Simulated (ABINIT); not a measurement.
Crystal: Li2Se.

```xyz
3
Lattice="0.0000 3.0025 3.0025 3.0025 0.0000 3.0025 3.0025 3.0025 0.0000" Properties=species:S:1:pos:R:3 pbc="T T T"
Se    0.0000    0.0000    0.0000
Li    4.5038    4.5038    4.5038
Li    1.5012    1.5012    1.5012
```

Base run:

```yaml
Program: ABINIT 10.8.3 (patched build)
Functional: PBEsol
Potentials_or_basis: unnamed-code PAW PBE default generated set, frozen core
Cutoff: 327 eV
k_mesh: 6 × 6 × 6
Occupations: fermi-dirac, width 0.05 eV
Spin: no spin polarisation
```

Its results: band gap on the k mesh 2.84 eV, indirect (least direct gap 3.24 eV); pressure -1.2 GPa.

Task: The run is repeated on the same cell with these changes: functional from PBEsol to PBE; potentials or basis from unnamed-code PAW PBE default generated set, frozen core to PseudoDojo NC SR PBE v0.4.1 standard; cutoff from 327 eV to 1088 eV. What comes out?

Result: Band gap on the k mesh 2.98 eV, indirect (least direct gap 3.38 eV); pressure -0.1 GPa.

Caveats: the PAW data sets were made with another functional, which shifts forces and pressure a little (some runs); the atomic spheres overlap (some runs).

A k mesh can miss the band edges.

Wall-clock times with 3 atoms in the input: PBE single point, 36 s; PBEsol single point, 54 s. They ran on one thread of Arm Neoverse V1. Launch command: `abinit run.abi > log 2>&1`. This isn't a like-for-like benchmark. The hosts were shared with other jobs.
